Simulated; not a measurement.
# AgCl (Chlorargyrite): the effect of functional

The system is AgCl (Chlorargyrite).

```
Ag Cl
1.0
     0.00000    2.71664    2.71664
     2.71664    0.00000    2.71664
     2.71664    2.71664    0.00000
Ag Cl
1 1
Direct
  0.00000 0.00000 0.00000
  0.50000 0.50000 0.50000
```

The cell isn't the ideal one: volume scaled by 0.98.

Alike in all runs:

```yaml
Program: an electronic-structure code
Task: single point
Potentials_or_basis: all-electron LAPW, scalar-relativistic
Cutoff: 220 eV (chosen from the basis error)
Basis_error_allowed: 0.001 eV/atom
k_mesh: 8 × 8 × 8
Occupations: fermi-dirac, width 0.05 eV
Spin: no spin polarisation
```

```tsv
functional	gap on the mesh (eV)	pressure (GPa)
LDA	0.62	-2.7
PBEsol	0.73	0.5
r2SCAN	?	?
```

Task: What does the run with functional r2SCAN give?

Result: gap on the mesh 1.49 eV; pressure 3.6 GPa.

A k mesh can miss the band edges.

Wall times with 2 atoms in the input: LDA single point, 8.7 s; PBEsol single point, 14 s; r2SCAN single point, 18 s. They ran on one thread of AMD EPYC 7R43 (Zen 3). This isn't a like-for-like benchmark. The hosts were shared with other jobs. The program was a development build.
